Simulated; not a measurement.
**CsAu: further runs on the relaxed cell**

The task here is to estimate one member of a computed series from the others.

Computed with an electronic-structure code (DFT PBE, scalar-relativistic, plane waves, PAW, unless a step's input says otherwise).

2 further runs of the same task are left out: 2 set aside as unsound or not needed.

### The structure to begin with

The structure is cubic, space group Pm-3m (No. 221). The conventional cell has a = 4.373 Å, b = 4.373 Å, c = 4.373 Å, α = 90.00°, β = 90.00°, γ = 90.00°. Cs (site symmetry m-3m) has 8 Au at 3.79 Å as nearest neighbours. Au (site symmetry m-3m) has 8 Cs at 3.79 Å as nearest neighbours.

Structure file:

```cif
data_structure
_symmetry_space_group_name_H-M 'P 1'
_symmetry_Int_Tables_number 1
_cell_length_a 4.3729
_cell_length_b 4.3729
_cell_length_c 4.3729
_cell_angle_alpha 90.000
_cell_angle_beta 90.000
_cell_angle_gamma 90.000
_cell_volume 83.62
loop_
_atom_site_label
_atom_site_type_symbol
_atom_site_fract_x
_atom_site_fract_y
_atom_site_fract_z
_atom_site_occupancy
Cs1 Cs 0.50000 0.50000 0.50000 1
Au1 Au 0.00000 0.00000 0.00000 1
```

This cell was relaxed beforehand with the same method: volume 41.81 Å³/atom, gap on the mesh 1.08 eV.

The first run:

Contents of input.yaml:

```yaml
crystal:
  lattice:
    - [4.3728806366, 0.0, 0.0]
    - [0.0, 4.3728806366, 0.0]
    - [0.0, 0.0, 4.3728806366]
  atoms:
    - { symbol: Cs, position: [0.5, 0.5, 0.5] }
    - { symbol: Au, position: [0.0, 0.0, 0.0] }
basis:
  ecutwfc: 420
kpoints:
  mp_grid: { grid: [6, 6, 6] }
  band_path:
    path:
      - [[0.0, 0.0, 0.0], [0.0, 0.5, 0.0], [0.5, 0.5, 0.0], [0.0, 0.0, 0.0], [0.5, 0.5, 0.5], [0.0, 0.5, 0.0]]
      - [[0.5, 0.5, 0.5], [0.5, 0.5, 0.0]]
    npoints: 14
hamiltonian:
  xc: pbe
scf:
  occupations: { method: gaussian, width: 0.02 }
  n_extra_bands: 6
output:
  forces: true
  stress: true
  eigenvalues: true
  populations: true
  dos: { projected: true, de: 0.02, nscf_kmesh: { grid: [9, 9, 9] } }
  bader: true
  write_density: true
  write_potential: true
  elf: true
  volumetric_format: npy
```

Run with:

```bash
$ dft run input.yaml --threads 1 --pin off --max-ram 2560MiB --backend cpu --events-out ev --progress --plain --runs-dir out
```

Among the steps run: Bands, states and charges; Seeking the band edges over the whole zone; Eigenvalues a small step from each edge; Back to the database's cell; Volume × 0.97; Point at V/V0 = 1.03; The cell scaled to 0.94 of its volume; Point at V/V0 = 1.06; Volume × 0.91; The cell scaled to 1.10 of its volume; The cell scaled to 0.88 of its volume.

One table of the session follows, with a row left open; its other results are not shown here.

It belongs to the step «Fit of the equation of state». 

| volume (Å³/atom) | energy above the lowest point (meV/atom) | pressure (GPa) | gap on the mesh (eV) |
| --- | --- | --- | --- |
| 36.792 | 24.8 | 1.79 | 0.90 |
| 38.046 | 13.1 | 1.22 | 0.95 |
| 39.301 | ? | ? | ? |
| 40.555 | 1.3 | 0.34 | 1.04 |
| 41.809 | 0.0 | 0.00 | 1.08 |
| 43.064 | 1.1 | -0.28 | 1.12 |
| 44.318 | 4.2 | -0.52 | 1.16 |
| 45.990 | 11.0 | -0.77 | 1.21 |

Estimate the missing values for volume (Å³/atom) = 39.301.

Worked estimate for «energy above the lowest point (meV/atom)». A straight line through the neighbours (38.046, 13.1) and (40.555, 1.3) gives 13.1 + (1.3 − 13.1) × (39.301 − 38.046) / (40.555 − 38.046) = 7.2; a parabola fitted to 4 rows on both sides gives 5.5.

The run gave: energy above the lowest point (meV/atom): 5.5; pressure (GPa): 0.74; gap on the mesh (eV): 1.00. In «energy above the lowest point (meV/atom)» the line misses by +1.7 and the parabola by 0.0.

To keep in mind: The absorption edge (1.8 eV along x) is to be set beside the least direct gap on the SCF mesh, 1.78 eV; the indirect gap of 1.08 eV gives no absorption without phonons.

Run times: 13 of the runs behind this (inputs of 2 atoms) took 1.7 to 23 s of wall time each (median 2.1 s), on one thread of Arm Neoverse V1 or Arm Neoverse V2. Among them: PBE single point (9 runs), 1.7 to 13 s each; PBE cell relaxation, 4.9 s. This isn't a like-for-like benchmark. The hosts were shared with other jobs. The program was a development build.
